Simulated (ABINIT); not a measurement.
# TiPd (P4/mmm) in ABINIT: single point with LDA

Aim: the single point of TiPd with LDA.

Program: ABINIT 10.8.3 (patched build). These are calculated values, not measurements. Logs are shortened: lines on timing, memory, paths and dates and some standing lists are left out, and cuts for length are marked. The log counts tension as positive stress, the text compression.

## (1) Starting point

It takes space group P4/mmm (No. 123, tetragonal). The conventional cell has a = 2.815 Å, b = 2.815 Å, c = 3.866 Å, α = 90.00°, β = 90.00°, γ = 90.00°. Pd (site symmetry 4/mmm) has 8 Ti at 2.77 Å and 4 Pd at 2.81 Å as nearest neighbours. Ti (site symmetry 4/mmm) has 8 Pd at 2.77 Å and 4 Ti at 2.81 Å as nearest neighbours.

The cell comes from a database or a generator and needn't be the stable form of this composition.

## (2) Single point, LDA

File run.abi:

```
# Pseudopotentials
pp_dirpath "./"
pseudos "Pd.upf, Ti.upf"

# Structure
acell 3*1.0 Angstrom
rprim
     2.8147090400     0.0000000000     0.0000000000
     0.0000000000     2.8147090400     0.0000000000
     0.0000000000     0.0000000000     3.8657642400
ntypat 2
znucl 46 22
natom 2
typat 1 2
xred
     0.5000000000     0.5000000000     0.5000000000
     0.0000000000     0.0000000000     0.0000000000

# Plane-wave basis
ecut 35.0

# k points
kptopt 1
ngkpt 7 7 5
nshiftk 1
shiftk 0.0 0.0 0.0

# Exchange and correlation
ixc 7

# Bands and occupations
nband 19
occopt 3
tsmear 0.05 eV

# SCF cycle
nstep 100
tolvrs 1.0e-10

# Output
iomode 3
prtwf 0
prtden 0
prteig 0
prtebands 0
enunit 1
```

Potentials or basis: PseudoDojo NC SR LDA v0.4.1 standard.

Command:

```
mpirun --bind-to none -np 4 abinit run.abi > log 2>&1
```

run.abo:

```text
.Version 10.8.3 of ABINIT
 Symmetries : space group P4/m m m (#123); Bravais tP (primitive tetrag.)
================================================================================
 Values of the parameters that define the memory need of the present run
     intxc =       0    ionmov =       0      iscf =       7    lmnmax =       6
     lnmax =       6     mgfft =      40  mpssoang =       3    mqgrid =    3001
     natom =       2  nloc_mem =       1    nspden =       1   nspinor =       1
    nsppol =       1      nsym =      16    n1xccc =    2501    ntypat =       2
    occopt =       3   xclevel =       1
       mpw =        2064          nfft =       36000          nkpt =          30
================================================================================
================================================================================

--------------------------------------------------------------------------------
------------- Echo of variables that govern the present computation ------------
--------------------------------------------------------------------------------
 -outvars: echo values of preprocessed input variables --------
            acell      1.8897261259E+00  1.8897261259E+00  1.8897261259E+00 Bohr
              amu      1.06420000E+02  4.78800000E+01
             ecut      3.50000000E+01 Hartree
           enunit           1
              ixc           7
         kptrlatt        7    0    0      0    7    0      0    0    5
          kptrlen      3.65261784E+01
            natom           2
            nband          19
            ngfft          30      30      40
             nkpt          30
            nstep         100
             nsym          16
           ntypat           2
           occopt           3
           prtden           0
        prtebands           0
           prteig           0
            prtwf           0
            rprim      2.8147090400E+00  0.0000000000E+00  0.0000000000E+00
                       0.0000000000E+00  2.8147090400E+00  0.0000000000E+00
                       0.0000000000E+00  0.0000000000E+00  3.8657642400E+00
          spgroup         123
           tolvrs      1.00000000E-10
           tsmear      1.83746611E-03 Hartree
            typat      1  2
           xangst      1.4073545200E+00  1.4073545200E+00  1.9328821200E+00
                       0.0000000000E+00  0.0000000000E+00  0.0000000000E+00
            xcart      2.6595146049E+00  2.6595146049E+00  3.6526178405E+00
                       0.0000000000E+00  0.0000000000E+00  0.0000000000E+00
             xred      5.0000000000E-01  5.0000000000E-01  5.0000000000E-01
                       0.0000000000E+00  0.0000000000E+00  0.0000000000E+00
            znucl       46.00000   22.00000

================================================================================

 chkinp: Checking input parameters for consistency.

[... 98 lines left out ...]
...

 Integrated electronic density in atomic spheres:
 ------------------------------------------------
 Atom  Sphere_radius  Integrated_density
    1        2.00000         15.25982029
    2        2.00000          9.51807052
================================================================================

 ----iterations are completed or convergence reached----

 Mean square residual over all n,k,spin=   13.293E-07; max=  27.082E-05
 reduced coordinates (array xred) for    2 atoms
       0.500000000000      0.500000000000      0.500000000000
       0.000000000000      0.000000000000      0.000000000000
 rms dE/dt=  0.0000E+00; max dE/dt=  0.0000E+00; dE/dt below (all hartree)
    1       0.000000000000      0.000000000000      0.000000000000
    2       0.000000000000      0.000000000000      0.000000000000

 cartesian coordinates (angstrom) at end:
    1      1.40735452000000     1.40735452000000     1.93288212000000
    2      0.00000000000000     0.00000000000000     0.00000000000000

 cartesian forces (hartree/bohr) at end:
    1     -0.00000000000000    -0.00000000000000    -0.00000000000000
    2     -0.00000000000000    -0.00000000000000    -0.00000000000000
 frms,max,avg= 0.0000000E+00 0.0000000E+00   0.000E+00  0.000E+00  0.000E+00 h/b

 cartesian forces (eV/Angstrom) at end:
    1     -0.00000000000000    -0.00000000000000    -0.00000000000000
    2     -0.00000000000000    -0.00000000000000    -0.00000000000000
 frms,max,avg= 0.0000000E+00 0.0000000E+00   0.000E+00  0.000E+00  0.000E+00 e/A
 length scales=  1.889726125908  1.889726125908  1.889726125908 bohr
              =  1.000000000000  1.000000000000  1.000000000000 angstroms
 Fermi (or HOMO) energy (eV) =  11.93039   Average Vxc (eV)= -13.21733
 Eigenvalues (   eV  ) for nkpt=  30  k points:
 kpt#   1, nband= 19, wtk=  0.00408, kpt=  0.0000  0.0000  0.0000 (reduced coord)
 -72.93092  -44.51120  -38.77870  -38.60762  -38.60762  -21.12456  -20.78205  -20.78205
   4.67367    6.64534    6.81101    9.08233    9.08233   10.16157   11.48050   12.59034
  14.68116   14.69655   15.09974
 prteigrs : prtvol=0 or 1, do not print more k-points.

--- !EnergyTerms
iteration_state     : {dtset: 1, }
comment             : Components of total free energy in Hartree
kinetic             :  6.87492784983887E+01
hartree             :  3.97883878662945E+01
xc                  : -2.91465239833868E+01
Ewald energy        : -1.41269796572205E+02
psp_core            :  5.96866606693240E+00
local_psp           : -1.39731372677173E+02
non_local_psp       :  1.29393647362806E+00
internal            : -1.94347424327521E+02
'-kT*entropy'       : -7.84108043074882E-04
total_energy        : -1.94348208435564E+02
total_energy_eV     : -5.28848416595455E+03
band_energy         : -1.72821951305749E+01
...

 Cartesian components of stress tensor (hartree/bohr^3)
  sigma(1 1)=  3.59020612E-04  sigma(3 2)=  0.00000000E+00
  sigma(2 2)=  3.59020612E-04  sigma(3 1)=  0.00000000E+00
  sigma(3 3)=  3.66357254E-04  sigma(2 1)=  0.00000000E+00

-Cartesian components of stress tensor (GPa)         [Pressure= -1.0635E+01 GPa]
- sigma(1 1)=  1.05627511E+01  sigma(3 2)=  0.00000000E+00
- sigma(2 2)=  1.05627511E+01  sigma(3 1)=  0.00000000E+00
- sigma(3 3)=  1.07786026E+01  sigma(2 1)=  0.00000000E+00

== END DATASET(S) ==============================================================
================================================================================

 -outvars: echo values of variables after computation  --------
            acell      1.8897261259E+00  1.8897261259E+00  1.8897261259E+00 Bohr
           etotal     -1.9434820844E+02
            fcart     -0.0000000000E+00 -0.0000000000E+00 -0.0000000000E+00
                      -0.0000000000E+00 -0.0000000000E+00 -0.0000000000E+00
            rprim      2.8147090400E+00  0.0000000000E+00  0.0000000000E+00
                       0.0000000000E+00  2.8147090400E+00  0.0000000000E+00
                       0.0000000000E+00  0.0000000000E+00  3.8657642400E+00
           strten      3.5902061243E-04  3.5902061243E-04  3.6635725435E-04
                       0.0000000000E+00  0.0000000000E+00  0.0000000000E+00
           xangst      1.4073545200E+00  1.4073545200E+00  1.9328821200E+00
                       0.0000000000E+00  0.0000000000E+00  0.0000000000E+00
             xred      5.0000000000E-01  5.0000000000E-01  5.0000000000E-01
                       0.0000000000E+00  0.0000000000E+00  0.0000000000E+00
 Calculation completed.
```

Run time: 17 s. Hardware: 4 MPI ranks of Arm Neoverse V1, shared host; peak memory 0.24 GiB.

What came out:

```
Free energy                                           : -5288.4842 eV
Band gap on the k mesh                                : none (metal or under the smearing width)
Valence electrons inside the program's atomic spheres : Pd 15.26; Ti 9.52
```

Caveat: the cutoff is too short for stress, so the log's stress isn't used.
